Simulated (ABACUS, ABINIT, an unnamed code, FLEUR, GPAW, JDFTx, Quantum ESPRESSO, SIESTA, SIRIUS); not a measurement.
# One calculation of SbAs, 9 ways

```xyz
2
Lattice="2.0327 1.1736 3.7166 -2.0327 1.1736 3.7166 0.0000 -2.3472 3.7166" Properties=species:S:1:pos:R:3 pbc="T T T"
Sb    0.0511   -0.0581    8.5729
As   -0.0178    0.0026    2.5541
```

The cell is a database's computed one, not the measured one.

Atoms were shifted at random by some hundredths of an Å from the given cell, which wasn't relaxed again for these runs.

Alike in all runs: task single point; functional PBEsol; k mesh 8 × 8 × 8; occupations fermi-dirac, width 0.05 eV; no spin polarisation; no spin-orbit coupling. A missing gap at this level doesn't show that the real crystal is a metal. Pressure is positive in compression and, in plane waves, holds the error of the finite cutoff.

```json
{"program and potentials": "Quantum ESPRESSO, GBRV 1.5 PBEsol", "plane-wave cutoff (eV)": "612", "notes": "10 valence electrons an atom on average", "band gap (eV)": "no gap", "pressure (GPa)": "-1.91", "largest force (eV/Å)": "0.347", "energy over the undisturbed cell (meV/atom)": "7.04"}
{"program and potentials": "unnamed code, all-electron LAPW, scalar-relativistic", "plane-wave cutoff (eV)": "-", "notes": "-", "band gap (eV)": "no gap", "pressure (GPa)": "-1.94", "largest force (eV/Å)": "0.335", "energy over the undisturbed cell (meV/atom)": "-"}
{"program and potentials": "JDFTx, PseudoDojo-SR-PBEsol-0.4.1-standard with smoothed tails", "plane-wave cutoff (eV)": "1143", "notes": "15 valence electrons an atom on average", "band gap (eV)": "no gap", "pressure (GPa)": "-1.88", "largest force (eV/Å)": "0.342", "energy over the undisturbed cell (meV/atom)": "7.05"}
{"program and potentials": "ABINIT, PseudoDojo NC SR PBEsol v0.4.1 standard", "plane-wave cutoff (eV)": "1143", "notes": "15 valence electrons an atom on average", "band gap (eV)": "no gap", "pressure (GPa)": "-1.88", "largest force (eV/Å)": "0.341", "energy over the undisturbed cell (meV/atom)": "-"}
{"program and potentials": "FLEUR, all-electron, FLAPW", "plane-wave cutoff (eV)": "-", "notes": "-", "band gap (eV)": "no gap", "pressure (GPa)": "-", "largest force (eV/Å)": "0.335", "energy over the undisturbed cell (meV/atom)": "7.14"}
{"program and potentials": "SIESTA, files PseudoDojo sr-pbesol-0.4.1-standard, DZP (energy shift 0.003 Ry; two zetas on semicore shells)", "plane-wave cutoff (eV)": "-", "notes": "atomic basis; 15 valence electrons an atom on average", "band gap (eV)": "no gap", "pressure (GPa)": "-0.78", "largest force (eV/Å)": "0.513", "energy over the undisturbed cell (meV/atom)": "4.50"}
{"program and potentials": "SIRIUS, PseudoDojo 0.4.1 PBEsol standard (scalar relativistic)", "plane-wave cutoff (eV)": "1152", "notes": "15 valence electrons an atom on average", "band gap (eV)": "no gap", "pressure (GPa)": "-1.88", "largest force (eV/Å)": "0.342", "energy over the undisturbed cell (meV/atom)": "-"}
{"program and potentials": "ABACUS, PseudoDojo NC SR 0.4.1 PBEsol standard, plane waves", "plane-wave cutoff (eV)": "1143", "notes": "15 valence electrons an atom on average", "band gap (eV)": "no gap", "pressure (GPa)": "-1.89", "largest force (eV/Å)": "0.342", "energy over the undisturbed cell (meV/atom)": "7.05"}
{"program and potentials": "GPAW, PAW data sets generated for this functional", "plane-wave cutoff (eV)": "600", "notes": "10 valence electrons an atom on average", "band gap (eV)": "no gap", "pressure (GPa)": "-2.11", "largest force (eV/Å)": "0.334", "energy over the undisturbed cell (meV/atom)": "7.14"}
```

Force on atom 1 (Sb), eV/Å:

| program and potentials | x | y | z |
| --- | --- | --- | --- |
| Quantum ESPRESSO, GBRV 1.5 PBEsol | -0.269 | 0.212 | -0.052 |
| unnamed code, all-electron LAPW, scalar-relativistic | -0.262 | 0.207 | -0.024 |
| JDFTx, PseudoDojo-SR-PBEsol-0.4.1-standard with smoothed tails | -0.266 | 0.210 | -0.044 |
| ABINIT, PseudoDojo NC SR PBEsol v0.4.1 standard | -0.266 | 0.210 | -0.044 |
| FLEUR, all-electron, FLAPW | -0.262 | 0.207 | -0.027 |
| SIESTA, files PseudoDojo sr-pbesol-0.4.1-standard, DZP (energy shift 0.003 Ry; two zetas on semicore shells) | -0.293 | 0.236 | -0.349 |
| SIRIUS, PseudoDojo 0.4.1 PBEsol standard (scalar relativistic) | -0.266 | 0.209 | -0.044 |
| ABACUS, PseudoDojo NC SR 0.4.1 PBEsol standard, plane waves | -0.266 | 0.209 | -0.047 |
| GPAW, PAW data sets generated for this functional | -0.261 | 0.206 | -0.023 |

None finds a gap. The pressure spans -2.11 (GPAW, PAW data sets generated for this functional) to -0.78 GPa (SIESTA, files PseudoDojo sr-pbesol-0.4.1-standard, DZP (energy shift 0.003 Ry; two zetas on semicore shells)), with all-electron results at -1.94. Rows in atomic bases carry the error of their basis and grid, which can be large.

Differences between rows come from potentials, basis sets and numerical settings, since the functional is the same but for its coding. Runs on potential files found faulty are left out.

Cost: PBEsol single point in the unnamed code, 2.6 min on one thread. The hosts were shared with other jobs. The unnamed code was a development build. Quantum ESPRESSO was version 7.5.
